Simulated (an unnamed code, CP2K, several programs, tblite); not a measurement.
Energy against volume for NaAsF₆ (R-3) from a database structure, at fixed shape and fractional coordinates, computed by several methods (PBE and r2SCAN, where shown, with plane waves in the unnamed code); the cell shown is that of r2SCAN. With free coordinates or axes held, a curve is too stiff, and on another method's shape its minimum isn't the method's own volume. It is trigonal, R-3 (No. 148); conventional cell a = 5.154 Å, c = 14.151 Å, 13.56 Å³ an atom. Around Na lie 6 F at 2.29 Å; around As lie 6 F at 1.74 Å; around F lie 1 As at 1.74 Å and 1 Na at 2.29 Å. No spin polarisation and no zero-point or thermal motion. Energies count from each curve's lowest point; fits are third-order Birch-Murnaghan.

```
Na As F
1.0
     2.57705    1.48786    4.71699
    -2.57705    1.48786    4.71699
     0.00000   -2.97572    4.71699
Na As F
1 1 6
Direct
  0.50000 0.50000 0.50000
  0.00000 0.00000 0.00000
  0.34059 0.08207 0.79060
  0.79060 0.34059 0.08207
  0.08207 0.79060 0.34059
  0.65941 0.91793 0.20940
  0.20940 0.65941 0.91793
  0.91793 0.20940 0.65941
```

PBE/SZV (CP2K), on the shape of the cell shown:
```
V (Å³/atom)  E (meV/atom)
     11.937        563.30
     12.751        347.86
     13.565        190.52
     14.379         78.91
     15.193          0.00
```
The lowest point is an end point, so the minimum isn't bracketed.

GFN2-xTB (tblite), on the shape of the cell shown, as a cluster of 96 atoms at the zone centre:

| V (Å³/atom) | E (meV/atom) |
| --- | --- |
| 11.937 | 10.48 |
| 12.751 | 0.00 |
| 13.565 | 8.54 |
| 14.379 | 30.39 |
| 15.193 | 61.69 |

V₀ = 12.75 Å³ an atom and B₀ = 58 GPa.

PBE/DZVP (CP2K), on the shape of the cell shown:

| V (Å³/atom) | E (meV/atom) |
| --- | --- |
| 11.937 | 188.03 |
| 12.751 | 82.29 |
| 13.565 | 23.28 |
| 14.379 | 0.00 |
| 15.193 | 0.42 |

V₀ = 14.74 Å³ an atom and B₀ = 76 GPa.

light PBE (260 eV, its own mesh), on the shape of the cell shown:

| V (Å³/atom) | E (meV/atom) |
| --- | --- |
| 12.480 | 178.14 |
| 13.022 | 80.64 |
| 13.565 | 91.11 |
| 14.107 | 0.00 |
| 14.650 | 16.35 |
| 15.193 | 59.50 |

The points scatter about a smooth fit, as a low cutoff and a light mesh can make them, so no fit is quoted.

**Question.** r2SCAN, on the shape of its own relaxed cell, gives
```tsv
V (Å³/atom)	E (meV/atom)
12.751	17.69
13.158	4.16
13.565	0.00
13.972	3.74
14.379	14.14
```
What equilibrium volume and bulk modulus follow?

**Answer.** V₀ = 13.56 Å³ an atom and B₀ = 103 GPa.

Wall time of the runs, where recorded: PBE single point in the unnamed code (6 runs, 8 atoms), 0.53 to 0.82 s each on 2 threads; r2SCAN single point in the unnamed code (5 runs, 8 atoms), 9.2 to 9.6 s each on 2 threads. They ran on Arm Neoverse V2. The times give a sense of scale, and aren't a controlled comparison. The hosts were shared, and the unnamed code was a development build.
